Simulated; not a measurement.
**Local coordination and C_Q of N-14**

Computed with an electronic-structure code: DFT, PBE, plane waves and PAW, scalar-relativistic, 420 eV cutoff. Q = 20.44 mb (Pyykkö 2018), I = 1. The cells come from the COD and the Materials Project (computed, not necessarily observed phases), with the atoms as given or relaxed (PBE, cell held). Spin–orbit coupling is left out, which moves gradients at and beside heavy atoms (Ba) by some per cent and at some sites by far more. At most two sites a crystal are listed; metals, magnetic cells and gradients under 0.03 × 10²¹ V/m² (0.12 where the gap is under 1 eV) that symmetry doesn't force to zero are left out, and those under about 0.1 are uncertain even in sign.

```csv
crystal,space group,first shell of N,C_Q (MHz),η
Ba4TiN4,P-1,1 Ti at 1.97 Å; also 5 Ba at 2.69–3.24 Å,-0.779,0.66
Ba4TiN4,P-1,1 Ti at 1.97 Å; also 5 Ba at 2.68–3.09 Å,0.817,0.96
Sr5Ti2N6,C2/c,1 Ti at 1.90 Å; also 5 Sr at 2.53–2.89 Å,-1.40,0.58
SnC2S2N2,P-1,"1 C at 1.18 Å, 1 Sn at 2.21 Å, angle 174°",-0.669,0.36
SnC2S2N2,P-1,"1 C at 1.18 Å, 1 Sn at 2.28 Å, angle 144°",-1.39,0.48
Sr5Ti2N6,C2/c,"2 Ti at 1.96 Å, angle 88°; also 4 Sr at 2.68–3.28 Å",-0.719,0.93
SrZn2N2,C2/m,4 Zn at 2.04–2.19 Å; also 3 Sr at 2.74–2.90 Å,-1.13,0.56
Y4S3N2,Pnnm,4 Y at 2.24–2.27 Å,?,?
Ca7Mg2N6,C2/m,"1 Mg at 2.17 Å, 4 Ca at 2.41–2.44 Å; also 1 Ca at 2.80 Å",1.20,0.75
Ca7TiN6,Ibam,"1 Ti at 1.95 Å, 4 Ca at 2.39–2.50 Å",1.45,0.89
Mg7SiN6,Ibam,"1 Si at 1.76 Å, 4 Mg at 2.12–2.19 Å; also 1 Mg at 2.76 Å",0.785,0.65
Ca7TiN6,Ibam,6 Ca at 2.43–2.61 Å,-0.547,0.58
Mg7SiN6,Ibam,6 Mg at 2.09–2.24 Å,-0.460,0.64
Ca7Mg2N6,C2/m,"2 Mg at 2.21–2.26 Å, 5 Ca at 2.48–2.59 Å",-0.367,0.97
SrZn2N2,C2/m,"4 Zn at 2.14–2.38 Å, 3 Sr at 2.63–2.72 Å",-0.444,0.63
```

Task: Estimate the withheld values.

Result: Y4S3N2 (4 Y at 2.24–2.27 Å): C_Q = 0.504 MHz, η = 0.39.

By the number of first neighbours, |C_Q| spans 0.78 to 1.4 MHz with 1, 0.67 to 1.4 MHz with 2, 0.50 to 1.1 MHz with 4, 0.78 to 1.5 MHz with 5, 0.46 to 0.55 MHz with 6, 0.37 to 0.44 MHz with 7.

Where η is near 1 the sign of C_Q means little.

In Ba4TiN4, SrZn2N2 small gradients can still move by 0.1 × 10²¹ V/m² or more with the k-mesh.

The crystals are a selection from a larger pool of database entries, not a random sample of it.

Time and hardware: 8 timed runs behind this (inputs of 14 to 28 atoms) needed 43 s to 4.5 min of wall time each (median 1.9 min), on 1 to 2 threads of various Arm Neoverse and Intel Xeon processors. Launch command of the longest: `dft run input.yaml --threads 2 --pin off --max-ram 5120MiB --backend cpu --events-out ev --progress --plain --runs-dir out`. The hosts were shared, so the times are rough. The program was a development build.
